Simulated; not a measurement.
Relaxation of ReB$_{2}$

All numbers below come from DFT r2SCAN, scalar-relativistic, plane waves, PAW. (500 eV cutoff, 12×12×6 k-mesh, Gaussian smearing of 0.10 eV, no spin polarisation)

What was changed: biaxial strain in the a-b plane, c and atoms relaxed: +3.0 %.

Spin–orbit coupling is left out, which can shift energies with elements as heavy as these.

Command:

```bash
dft run input.yaml --threads 1 --pin off --max-ram 2560MiB --backend cpu --events-out ev --progress --plain --runs-dir out
```

Input:

```yaml
crystal:
  lattice:
    - [2.9889324753, 0.0, 0.0]
    - [-1.4944662376, 2.5884914538, 0.0]
    - [0.0, 0.0, 7.3298818056]
  atoms:
    - { symbol: Re, position: [0.3333333333, 0.6666666667, 0.25] }
    - { symbol: Re, position: [0.6666666667, 0.3333333333, 0.75] }
    - { symbol: B, position: [0.3333333333, 0.6666666667, 0.5486771491] }
    - { symbol: B, position: [0.6666666667, 0.3333333333, 0.0486771491] }
    - { symbol: B, position: [0.3333333333, 0.6666666667, 0.9513228509] }
    - { symbol: B, position: [0.6666666667, 0.3333333333, 0.4513228509] }
basis:
  ecutwfc: 500
kpoints:
  mp_grid: { grid: [12, 12, 6] }
hamiltonian:
  xc: r2scan
scf:
  occupations: { method: gaussian, width: 0.1 }
output:
  forces: true
  stress: true
  eigenvalues: true
relax:
  adjacent_minimum: "off"
  f_tol: 0.008
  max_steps: 40
  cell: { stress_tol: 0.015, fix: [a, b, gamma] }
```

F is the free energy. Steps run on the plane waves of an earlier cell, but the last one, and at times one on the way, on a freshly chosen basis, so a repeated geometry can differ a little in energy. The held parts of the cell keep their stress, so P needn't end at zero.

Steps:

```
step F − F(1) (eV) largest force component (eV/Å) V (Å³/atom) P (GPa)
   1         0.0000                           0.162        9.452    -9.05
   2        -0.0213                           0.069        9.595   -15.17
   3        -0.0242                           0.039        9.560   -13.75
   4        -0.0244                           0.001        9.558   -13.70
   5        -0.0244                           0.000        9.557   -13.66
   6        -0.0245                           0.000        9.557   -13.66
```

Relaxed structure:

```xyz
6
Lattice="2.9889 0.0000 0.0000 -1.4945 2.5885 0.0000 0.0000 0.0000 7.4119" Properties=species:S:1:pos:R:3 pbc="T T T"
Re    0.0000    1.7257    1.8530
Re    1.4945    0.8628    5.5589
B     0.0000    1.7257    4.0699
B     1.4945    0.8628    0.3639
B     0.0000    1.7257    7.0480
B     1.4945    0.8628    3.3420
```

It takes space group P6_3/mmc (No. 194, hexagonal). Conventional cell: a = 2.989 Å, b = 2.989 Å, c = 7.412 Å, α = 90.00°, β = 90.00°, γ = 120.00°. Re (site symmetry -6m2) is surrounded by 8 B at 2.22 to 2.28 Å. B (site symmetry 3m) is surrounded by 3 B at 1.87 Å.

The run converged. The run took 69 s on 1 thread of Intel(R) Xeon(R) Platinum 8259CL CPU @ 2.50GHz (Skylake/Cascade Lake), with other jobs on the host, peak memory 0.63 GiB.